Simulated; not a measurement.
**InSe (R3m): a single-point run**

Aim: a sound single-point run of InSe (R3m). The structure is shown as the input types it.

A COD entry behind a cell of this session may itself be a prediction, so a difference from it is no test against experiment.

Computed with an electronic-structure code (Kohn-Sham DFT, with the functional, basis and potentials that each input names (as first typed), unless a step's input says otherwise).

1 further run of the same task is left out (it didn't finish). Runs told in other sessions of the task aren't counted.

## 1. The structure to begin with

It takes space group R3m (No. 160, trigonal). The conventional cell has a = 4.044 Å, b = 4.044 Å, c = 26.105 Å, α = 90.00°, β = 90.00°, γ = 120.00°. In (site symmetry 3m) is surrounded by 3 Se at 2.65 Å and 1 In at 2.80 Å. Se (site symmetry 3m) is surrounded by 3 In at 2.65 Å.

Coordinates:

```
In Se
1.0
     2.02184    1.16731    8.70165
    -2.02184    1.16731    8.70165
     0.00000   -2.33462    8.70165
In Se
2 2
Direct
  0.00249 0.00249 0.00249
  0.10969 0.10969 0.10969
  0.62094 0.62094 0.62094
  0.82458 0.82458 0.82458
```

## 2. The run

input.yaml

```yaml
crystal:
  lattice:
    - [2.021839426272, 1.167309537016, 8.7016546862]
    - [-2.021839426272, 1.167309537016, 8.7016546862]
    - [0.0, -2.334619074033, 8.7016546862]
  atoms:
    - { symbol: In, position: [0.0024918767, 0.0024918767, 0.0024918767] }
    - { symbol: In, position: [0.1096888656, 0.1096888656, 0.1096888656] }
    - { symbol: Se, position: [0.6209374285, 0.6209374285, 0.6209374285] }
    - { symbol: Se, position: [0.8245818291, 0.8245818291, 0.8245818291] }
basis:
  ecutwfc: 500
  ecutrho_ratio: 4
kpoints:
  mp_grid: { grid: [10, 10, 10] }
hamiltonian:
  xc: r2scan
  hubbard: { sites: [{ species: Se, l: p, u_eff: 40.0 }] }
scf:
  occupations: { method: gaussian, width: 0.05 }
  max_iter: 100
output:
  forces: true
  stress: true
```

Started as:

```bash
$ dft run input.yaml --threads 4 --pin off --max-ram 7168MiB --backend cpu --events-out ev --progress --plain --runs-dir out
```

Q: Will this input give a usable result? If not, why, and what should change?

The run converged and reported no error. It gives a largest force of 4.5 eV/Å, which is large; a structure far from rest gives such values too, whatever the setting.

Look at the input: hamiltonian.hubbard.sites is [{species: Se, l: p, u_eff: 40.0}]. A U of this value distorts the shell's occupations and the levels near the Fermi energy.

The test: delete hamiltonian.hubbard.sites.

Cost: of two timed runs behind this (inputs of 4 atoms), the shorter took 29 s of wall time and the longer 2.2 min, on 4 threads of Arm Neoverse V2. Among them: r2SCAN single point, 2.2 min. The hosts were shared, and the program was a development build.
